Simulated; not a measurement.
**TiSi: a sublattice moved along a line**

Method: DFT PBEsol, scalar-relativistic, plane waves, PAW. The runs took a 420 eV cutoff, a Γ-centred 22×22×16 mesh and Gaussian smearing (0.15 eV). No spin polarisation. Energies are free energies at this smearing, counted from the undisturbed cell; pressure is positive in compression.

The starting cell (relaxed at this level; it needn't be the usual structure):

```
Ti Si
1.0
     1.80267   -2.06629    0.00000
     1.80267    2.06629    0.00000
     0.00000    0.00000    3.79270
Ti Si
1 1
Direct
  0.50000 0.50000 0.00000
  0.00000 0.00000 0.50000
```

Every Si atom is moved by x along the Cartesian unit vector (0.707, -0.707, 0.000); the cell and all other atoms stay fixed. The cell is metallic on the mesh throughout.

```
  x (Å)  ΔE (meV/cell)
-0.1000           18.9
-0.0500            4.7
 0.0000            0.0
 0.0250            1.2
 0.0750           10.6
```

(1) Predict the pressure (GPa) at each point.

## Answers

(1)
| x (Å) | pressure (GPa) |
| --- | --- |
| -0.1000 | 0.4 |
| -0.0500 | 0.1 |
| 0.0000 | 0.0 |
| 0.0250 | 0.0 |
| 0.0750 | 0.2 |

Cost: 5 runs of about 4.7 core-minutes in all, on AMD EPYC 7R43 (Zen 3) (shared hosts).